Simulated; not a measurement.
Sr3Ti2O7 (I4/mmm) from a database of computed structures was relaxed with 3 functionals, cell and atoms free, the symmetry of the start kept (meshes: PBE 8×8×8, r2SCAN 8×8×8, PBEsol 8×8×8). No spin polarisation and no zero-point or thermal motion.

The PBEsol result:
```cif
data_structure
_symmetry_space_group_name_H-M 'I4/mmm'
_symmetry_Int_Tables_number 139
_cell_length_a 3.8858
_cell_length_b 3.8858
_cell_length_c 20.2117
_cell_angle_alpha 90.000
_cell_angle_beta 90.000
_cell_angle_gamma 90.000
_cell_volume 305.18
loop_
_atom_site_label
_atom_site_type_symbol
_atom_site_symmetry_multiplicity
_atom_site_Wyckoff_symbol
_atom_site_fract_x
_atom_site_fract_y
_atom_site_fract_z
_atom_site_occupancy
Sr1 Sr 4 e 0.00000 0.00000 0.31577 1
Sr2 Sr 2 b 0.50000 0.50000 0.00000 1
Ti1 Ti 4 e 0.00000 0.00000 0.09781 1
O1 O 8 g 0.50000 0.00000 0.40374 1
O2 O 4 e 0.50000 0.50000 0.30587 1
O3 O 2 a 0.00000 0.00000 0.00000 1
```

It is tetragonal, I4/mmm (No. 139); a = 3.886 Å, c = 20.212 Å in the conventional setting, 12.72 Å³ an atom. Around Sr lie 9 O at 2.46–2.75 Å; around Sr lie 12 O at 2.75 Å; around Ti lie 6 O at 1.94–1.98 Å; around O lie 2 Ti at 1.94 Å and 4 Sr at 2.63–2.75 Å; around O lie 1 Ti at 1.95 Å and 5 Sr at 2.46–2.75 Å; around O lie 2 Ti at 1.98 Å and 4 Sr at 2.75 Å.

Q: Order the functionals by the relaxed volume, smallest first.
A. r2SCAN
B. PBEsol
C. PBE

A: B (12.72 Å³/atom), A (12.91 Å³/atom), C (13.19 Å³/atom).

Q: What lattice does r2SCAN give?

A: a = 3.902 Å, c = 20.343 Å; the volume differs by +1.5 % from PBEsol's. Sr has 9 O at 2.48–2.77 Å; Sr has 12 O at 2.76 Å; Ti has 6 O at 1.95–1.98 Å (further sites aren't listed).

Q: What lattice does PBE give?

A: a = 3.933 Å, c = 20.466 Å; the volume differs by +3.7 % from PBEsol's. Around Sr lie 9 O at 2.50–2.79 Å; around Sr lie 12 O at 2.78–2.79 Å; around Ti lie 6 O at 1.96–2.00 Å (further sites aren't listed).

Q: Held at the r2SCAN cell, what mean stress does PBE find, and does its sign point to its own minimum?

A: Yes. PBE +3.47 GPa, and its relaxed volume is +2.2 % from r2SCAN's. Compression counts positive, so a positive stress asks for a larger cell.

Wall time of the runs with 12 atoms in the input: PBE band structure, 8.6 s; PBE relaxation, 24 s; r2SCAN relaxation, 26 s; PBEsol relaxation, 53 s. They ran on one NVIDIA H100 GPU, with 2 threads of AMD EPYC 7R13 (Zen 3). The times give a sense of scale, and aren't a controlled comparison. The hosts were shared with other jobs. The program was a development build.
